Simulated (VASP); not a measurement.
# Al2O3 (R-3) in VASP: further runs, part 2 of 2

VASP 6.6.1. Earlier steps stand in the parts before.

## (3) Band structure, AM05

The input, POSCAR:

```
Al2O3
1.0
    2.3988000139      1.3849478338      4.4627087000
   -2.3988000139      1.3849478338      4.4627087000
    0.0000000000     -2.7698956675      4.4627087000
Al O
4 6
Direct
    0.6931981500      0.6931981500      0.6931981500
    0.3068018500      0.3068018500      0.3068018500
    0.5000000000      0.5000000000      0.5000000000
    0.0000000000      0.0000000000      0.0000000000
    0.1079725200      0.3960377100      0.7203614700
    0.2796385300      0.8920274800      0.6039622900
    0.6039622900      0.2796385300      0.8920274800
    0.3960377100      0.7203614700      0.1079725200
    0.7203614700      0.1079725200      0.3960377100
    0.8920274800      0.6039622900      0.2796385300
```

The input, INCAR.step1:

```
  PREC = Accurate
  ENCUT = 520
  EDIFF = 1E-6
  ISMEAR = -1
  SIGMA = 0.05
  LREAL = False
  LASPH = True
  NELM = 100
  ALGO = Normal
  ISIF = 2
  LWAVE = False
  LCHARG = True
  GGA = AM
```

The input, KPOINTS.step1:

```
regular mesh
0
Gamma
  5 5 5
```

The input, INCAR.step2:

```
  PREC = Accurate
  ENCUT = 520
  EDIFF = 1E-6
  ISMEAR = 0
  SIGMA = 0.05
  LREAL = False
  LASPH = True
  NELM = 100
  ALGO = Normal
  ISIF = 2
  LWAVE = False
  LCHARG = False
  GGA = AM
  ICHARG = 11
```

The input, KPOINTS.step2:

```
path GLB1,BZGX,QFP1Z,LP
10
line-mode
reciprocal
 0.0000000000  0.0000000000  0.0000000000  G
 0.5000000000  0.0000000000  0.0000000000  L

 0.5000000000  0.0000000000  0.0000000000  L
 0.5000000000  0.2308730922 -0.2308730922  B1

 0.7691269078  0.5000000000  0.2308730922  B
 0.5000000000  0.5000000000  0.5000000000  Z

 0.5000000000  0.5000000000  0.5000000000  Z
 0.0000000000  0.0000000000  0.0000000000  G

 0.0000000000  0.0000000000  0.0000000000  G
 0.3654365461  0.0000000000 -0.3654365461  X

 0.6345634539  0.3654365461  0.0000000000  Q
 0.5000000000  0.5000000000  0.0000000000  F

 0.5000000000  0.5000000000  0.0000000000  F
 0.6345634539  0.6345634539  0.2308730922  P1

 0.6345634539  0.6345634539  0.2308730922  P1
 0.5000000000  0.5000000000  0.5000000000  Z

 0.5000000000  0.0000000000  0.0000000000  L
 0.7691269078  0.3654365461  0.3654365461  P
```

Potentials or basis: VASP PAW PBE potentials, release 64 (Al, O).

On the command line:

```
> cat potpaw_PBE.64/Al/POTCAR potpaw_PBE.64/O/POTCAR > POTCAR
> cp INCAR.step1 INCAR
> cp KPOINTS.step1 KPOINTS
> mpirun -np 1 vasp_std > vasp.out
> cp INCAR.step2 INCAR
> cp KPOINTS.step2 KPOINTS
> mpirun -np 1 vasp_std > vasp.out
```

OUTCAR:

```text
PREC = Accurate
   ENCUT = 520
   EDIFF = 1E-6
   ISMEAR = 0
   LREAL = False
   LASPH = True
   NELM = 100
   ISIF = 2
   GGA = AM
   ICHARG = 11

 ion  position               nearest neighbor table
   1  0.693  0.693  0.693-   5 1.83   8 1.83   9 1.83  10 2.00   6 2.00   7 2.00   3 2.59   4 2.79
                             4 2.79   4 2.79   2 2.86   2 2.86   2 2.86   3 3.35   3 3.35   3 3.35
   2  0.307  0.307  0.307-  10 1.83   7 1.83   6 1.83   5 2.00   9 2.00   8 2.00   3 2.59   4 2.79
                             4 2.79   4 2.79   1 2.86   1 2.86   1 2.86   3 3.35   3 3.35   3 3.35
   3  0.500  0.500  0.500-   7 1.92   8 1.92   6 1.92   9 1.92   5 1.92  10 1.92   1 2.59   2 2.59
                             2 3.35   1 3.35   2 3.35   2 3.35   1 3.35   1 3.35
   4  0.000  0.000  0.000-   7 1.91   8 1.91   6 1.91   9 1.91   5 1.91  10 1.91   1 2.79   1 2.79
                             2 2.79   2 2.79   1 2.79   2 2.79
   5  0.108  0.396  0.720-   1 1.83   4 1.91   3 1.92   2 2.00
   6  0.280  0.892  0.604-   2 1.83   4 1.91   3 1.92   1 2.00
   7  0.604  0.280  0.892-   2 1.83   4 1.91   3 1.92   1 2.00
   8  0.396  0.720  0.108-   1 1.83   4 1.91   3 1.92   2 2.00
   9  0.720  0.108  0.396-   1 1.83   4 1.91   3 1.92   2 2.00
[... 992 lines left out ...]
     29      16.2465      0.00000
     30      16.5071      0.00000

 [... further k-points ...]

------------------------ aborting loop because EDIFF is reached ----------------------------------------

  FORCE on cell =-STRESS in cart. coord.  units (eV):
  Direction    XX          YY          ZZ          XY          YZ          ZX
  --------------------------------------------------------------------------------------
  -------------------------------------------------------------------------------------
  Total        1.3773116      1.3773116      1.6343246      0.0000001      0.0000000      0.0000000
  in kB       24.8065025     24.8065025     29.4355150      0.0000011      0.0000000      0.0000000
  external PRESSURE =      26.3495067 kB  Pullay stress =       0.0000000 kB

 VOLUME and BASIS-vectors are now :
 -----------------------------------------------------------------------------
  energy-cutoff  :      520.00
  volume of cell :       88.96
      direct lattice vectors                 reciprocal lattice vectors
     2.398800014  1.384947834  4.462708700     0.208437551  0.120341476  0.074693052
    -2.398800014  1.384947834  4.462708700    -0.208437551  0.120341476  0.074693052
     0.000000000 -2.769895668  4.462708700     0.000000000 -0.240682952  0.074693052

 POSITION                                       TOTAL-FORCE (eV/Angst)
 -----------------------------------------------------------------------------------
      0.00000      0.00000      9.28062         0.000000     -0.000000     -0.013655
      0.00000      0.00000      4.10750         0.000000      0.000000      0.013655
      0.00000      0.00000      6.69406         0.000000      0.000000      0.000000
      0.00000      0.00000      0.00000        -0.000000      0.000000     -0.000000
     -0.69101     -1.29730      5.46401         0.037214     -0.070521      0.136467
     -1.46900     -0.05022      7.92411        -0.042466     -0.067489     -0.136467
      0.77799     -1.24708      7.92411         0.079680     -0.003032     -0.136467
     -0.77799      1.24708      5.46401        -0.079680      0.003032      0.136467
      1.46900      0.05022      5.46401         0.042466      0.067489      0.136467
      0.69101      1.29730      7.92411        -0.037214      0.070521     -0.136467
 -----------------------------------------------------------------------------------
    total drift:                               -0.000000     -0.000000      0.000000

  FREE ENERGIE OF THE ION-ELECTRON SYSTEM (eV)
  ---------------------------------------------------
  free  energy   TOTEN  =       -76.1938670305 eV

  energy  without entropy=      -76.1938670304  energy(sigma->0) =      -76.19386703
```

OUTCAR.step1:

```text
PREC = Accurate
   ENCUT = 520
   EDIFF = 1E-6
   ISMEAR = -1
   LREAL = False
   LASPH = True
[... 1012 lines left out ...]
     -0.77799      1.24708      5.46401        -0.053788     -0.037186      0.125747
      1.46900      0.05022      5.46401        -0.005310      0.065174      0.125747
      0.69101      1.29730      7.92411        -0.059098      0.027988     -0.125747
 -----------------------------------------------------------------------------------
    total drift:                               -0.000000      0.000000     -0.000000

  FREE ENERGIE OF THE ION-ELECTRON SYSTEM (eV)
  ---------------------------------------------------
  free  energy   TOTEN  =       -76.1140133631 eV

  energy  without entropy=      -76.1140133631  energy(sigma->0) =      -76.11401336
```

Wall time 4.5 min (1 thread of Intel Xeon Platinum 8375C at 2.90GHz (Ice Lake), shared host); peak memory 0.32 GiB.

What came out:

```yaml
Band_gap_on_the_k_mesh: 6.08 eV, indirect (least direct gap 6.10 eV)
Band_gap_along_the_path: 6.08 eV, indirect (least direct gap 6.10 eV)
```

Levels at the corners of the path, in eV from the valence-band top:
```
point  band 22  band 23  band 24  band 25  band 26  band 27
    Γ    -0.05    -0.02    -0.02     6.08     8.93    10.87
    L    -0.89    -0.23    -0.23     9.12     9.26     9.43
    L    -0.89    -0.23    -0.23     9.12     9.26     9.43
   B1    -0.79    -0.52    -0.30     9.16     9.48     9.79
    B    -0.79    -0.52    -0.30     9.16     9.48     9.79
    Z    -0.82    -0.07    -0.07     8.27     8.34    10.52
    Z    -0.82    -0.07    -0.07     8.27     8.34    10.52
    Γ    -0.05    -0.02    -0.02     6.08     8.93    10.87
    Γ    -0.05    -0.02    -0.02     6.08     8.93    10.87
    X    -0.72    -0.45    -0.32     8.93     9.45     9.70
    Q    -0.72    -0.45    -0.32     8.93     9.45     9.70
    F    -0.77    -0.44    -0.40     9.32     9.32     9.91
    F    -0.77    -0.44    -0.40     9.32     9.32     9.91
   P1    -0.75    -0.61    -0.33     9.47     9.51     9.84
   P1    -0.75    -0.61    -0.33     9.47     9.51     9.84
    Z    -0.82    -0.07    -0.07     8.27     8.34    10.52
    L    -0.89    -0.23    -0.23     9.12     9.26     9.43
    P    -0.75    -0.61    -0.33     9.47     9.51     9.84
```

Caveat: the log is that of the step along the path at fixed density, whose energy, stress, charges and moments have no meaning; the PAW data sets were made with another functional, which shifts forces and pressure a little.

## (4) Band structure, PW91

POSCAR is that of step 3.

INCAR.step1, as its differences from that of step 3:

```diff
@@ -12,2 +12,2 @@
   LCHARG = True
-  GGA = AM
+  GGA = 91
```

KPOINTS.step1 is that of step 3.

INCAR.step2, as its differences from that of step 3:

```diff
@@ -12,3 +12,3 @@
   LCHARG = False
-  GGA = AM
+  GGA = 91
   ICHARG = 11
```

KPOINTS.step2 is that of step 3.

On the command line:

```
> cat potpaw_PBE.64/Al/POTCAR potpaw_PBE.64/O/POTCAR > POTCAR
> cp INCAR.step1 INCAR
> cp KPOINTS.step1 KPOINTS
> mpirun -np 1 vasp_std > vasp.out
> cp INCAR.step2 INCAR
> cp KPOINTS.step2 KPOINTS
> mpirun -np 1 vasp_std > vasp.out
```

Wall time 4.8 min (1 thread of Intel Xeon Platinum 8375C at 2.90GHz (Ice Lake), shared host); peak memory 0.33 GiB.

The run converged. Its results:

```yaml
Band_gap_on_the_k_mesh: 6.11 eV, indirect (least direct gap 6.13 eV)
Band_gap_along_the_path: 6.10 eV, indirect (least direct gap 6.13 eV)
```

Levels at the corners of the path, in eV from the valence-band top:
```
point  band 22  band 23  band 24  band 25  band 26  band 27
    Γ    -0.05    -0.02    -0.02     6.10     9.04    10.92
    L    -0.88    -0.23    -0.22     9.17     9.30     9.52
    L    -0.88    -0.23    -0.22     9.17     9.30     9.52
   B1    -0.78    -0.51    -0.30     9.24     9.54     9.88
    B    -0.78    -0.51    -0.30     9.24     9.54     9.88
    Z    -0.81    -0.07    -0.07     8.31     8.41    10.59
    Z    -0.81    -0.07    -0.07     8.31     8.41    10.59
    Γ    -0.05    -0.02    -0.02     6.10     9.04    10.92
    Γ    -0.05    -0.02    -0.02     6.10     9.04    10.92
    X    -0.71    -0.44    -0.31     9.00     9.52     9.77
    Q    -0.71    -0.44    -0.31     9.00     9.52     9.77
    F    -0.76    -0.44    -0.39     9.37     9.40    10.01
    F    -0.76    -0.44    -0.39     9.37     9.40    10.01
   P1    -0.74    -0.60    -0.32     9.54     9.56     9.93
   P1    -0.74    -0.60    -0.32     9.54     9.56     9.93
    Z    -0.81    -0.07    -0.07     8.31     8.41    10.59
    L    -0.88    -0.23    -0.22     9.17     9.30     9.52
    P    -0.74    -0.60    -0.32     9.54     9.56     9.93
```

Caveat: the log is that of the step along the path at fixed density, whose energy, stress, charges and moments have no meaning; the PAW data sets were made with another functional, which shifts forces and pressure a little.

## (5) Summary

| level | gap on the mesh (eV) |
| --- | --- |
| BLYP | 6.30 |
| AM05 | 6.08 |
| PW91 | 6.11 |

Alike in all rows: task band structure; potentials or basis VASP PAW PBE potentials, release 64 (Al, O); no spin polarisation; cell as given; k mesh 5 × 5 × 5; cutoff (eV) 520; smearing fermi-dirac 0.05 eV.

On the cell as given the gap runs from 6.08 eV (AM05) to 6.30 eV (BLYP).

Caveats: the PAW data sets were made with another functional, which shifts forces and pressure a little.

Absolute energies hang on the potentials; compare differences alone.
